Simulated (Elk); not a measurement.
ZnO (zincite): equation of state with PBE

The system is ZnO (zincite).

```
CELL_PARAMETERS angstrom
3.24931 0.00000 0.00000
-1.62465 2.81398 0.00000
0.00000 0.00000 5.20571
ATOMIC_POSITIONS crystal
Zn 0.66667 0.33333 0.00000
Zn 0.33333 0.66667 0.50000
O 0.33333 0.66667 0.87901
O 0.66667 0.33333 0.37901
```

| Property | Result |
| --- | --- |
| Program | Elk 11.2.3 (patched build) |
| Task | equation of state |
| Functional | PBE |
| Potentials or basis | APW+lo converged |
| rgkmax | 10 |
| k mesh | 9 × 9 × 5 |
| Occupations | fermi-dirac, width 0.05 eV |
| Spin | no spin polarisation |

```yaml
Equilibrium_volume: "12.31 Å³/atom (rough: see the caveat)"
Bulk_modulus_at_fixed_shape_and_positions: 130 GPa (rough)
```

Energy against volume, from the lowest point:
```tsv
volume (Å³/atom)	energy (meV/atom)
11.186	48.57
11.424	28.70
11.662	14.34
11.900	4.94
12.138	0.00
```

All runs of the series together: 45 min on 4 threads of AMD EPYC 9R14 (Zen 4), with other jobs on the host.

Caveat: the minimum lies near or beyond the end of the volumes run; the cell was scaled at fixed shape and fractional positions, which overstates the stiffness of a crystal with free parameters, most of all of layers and chains.
